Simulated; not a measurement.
The system is VClO.

```
V Cl O
1.0
     3.30000    0.00000    0.00000
     0.00000    3.78000    0.00000
     0.00000    0.00000    7.91000
V Cl O
2 2 2
Cartesian
  1.6500 0.0000 7.0019
  0.0000 1.8900 0.9081
  0.0000 0.0000 5.3163
  1.6500 1.8900 2.5937
  0.0000 0.0000 0.3623
  1.6500 1.8900 7.5477
```

Base run:

* Program: an electronic-structure code
* Functional: r2SCAN
* Potentials or basis: built-in PAW
* Cutoff: 500 eV (not typed: the program's choice for these potentials)
* k mesh: 6 × 5 × 3
* Occupations: fermi-dirac, width 0.05 eV
* Spin: collinear spin, ferromagnetic start
* Starting moments: [2.0, 2.0, 0.0, 0.0, 0.0, 0.0] μB

Its results: band gap on the k mesh 0.30 eV, indirect (least direct gap 0.31 eV); pressure 1.0 GPa; net moment 4.00 μB per cell; site moments V +1.53; Cl +0.00; O +0.01 μB; largest force 0.117 eV/Å.

Question: The run is repeated on the same cell with these changes: functional from r2SCAN to revPBE; cutoff from 500 eV (not typed: the program's choice for these potentials) to 420 eV (not typed: the program's choice for these potentials). What comes out?

Answer: Band gap on the k mesh none (metal or under the smearing width); pressure 4.3 GPa; net moment 4.00 μB per cell; site moments V +1.52; Cl -0.01; O -0.02 μB; largest force 0.344 eV/Å.

r2SCAN gives the wider gap, since meta-GGAs in the generalised Kohn-Sham scheme recover part of the derivative discontinuity.

Caveats: the PAW data sets come from PBE, with cores solved anew for the run's functional, which leaves a small shift of forces and pressure; the magnetic or orbital state may not be the lowest (some runs); the k mesh misses the band edges, so the gap on the mesh is wider than the one along the path (some runs); semilocal functionals often make such compounds metallic where correlation or magnetic order opens a gap, which also shifts bond lengths (some runs).

Wall time of the runs with 6 atoms in the input: revPBE band structure, 29 s; r2SCAN band structure, 57 s. They ran on 2 threads of Arm Neoverse V2. Launch command: `dft run input.yaml --threads 2 --pin off --max-ram 5632MiB --backend cpu --events-out ev --progress --plain --runs-dir out`. This isn't a like-for-like benchmark. The hosts were shared with other jobs. The program was a development build.
